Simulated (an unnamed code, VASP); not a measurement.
Two plane-wave programs on BP

```
B P
1.0
     3.18832    0.00000    0.00000
    -1.59416    2.76116    0.00000
     0.00000    0.00000    5.29007
B P
2 2
Direct
  0.66667 0.33333 0.50041
  0.33333 0.66667 0.00041
  0.66667 0.33333 0.87459
  0.33333 0.66667 0.37459
```

Measurements of this composition are mostly on another form, of space group No. 216.

Alike in both runs: task single point; functional LDA; k mesh 12 × 12 × 6; occupations gaussian, width 0.05 eV; no spin polarisation.

|  | VASP | unnamed code |
| --- | --- | --- |
| version | VASP 6.6.1 | unnamed code |
| potentials or method | VASP PAW LDA potentials, release 64 (B, P) | scalar-relativistic, plane waves, PAW |
| plane-wave cutoff (eV) | 520 | 420 |
| valence electrons in the cell | 16 | 16 |

The unnamed code gave:

```
gap on the k mesh at the Fermi level (eV) : 0.91
least direct gap on the mesh (eV)         : 2.72
pressure (GPa)                            : -4.7
rms of the force components (eV/Å)        : 0.003
```

**Question.** Estimate VASP's values.

**Answer.** gap on the k mesh at the Fermi level (eV): 0.91; least direct gap on the mesh (eV): 2.72; pressure (GPa): -4.8; rms of the force components (eV/Å): 0.004.

Atom by atom the forces differ by 0.001 eV/Å (rms over components).

A k mesh can miss the band edges. As with any semilocal functional, this LDA gap is likely too small.

Run times:

- unnamed code: 2.3 s of wall time on 1 thread (processor not recorded), started by `dft run input.yaml --threads 1 --pin off --max-ram 1228MiB --backend cpu --events-out ev --progress --plain --runs-dir out`.

Each run was timed once on a shared host, so it is rough. A time includes anything else that the run computed. The unnamed code was a development build.
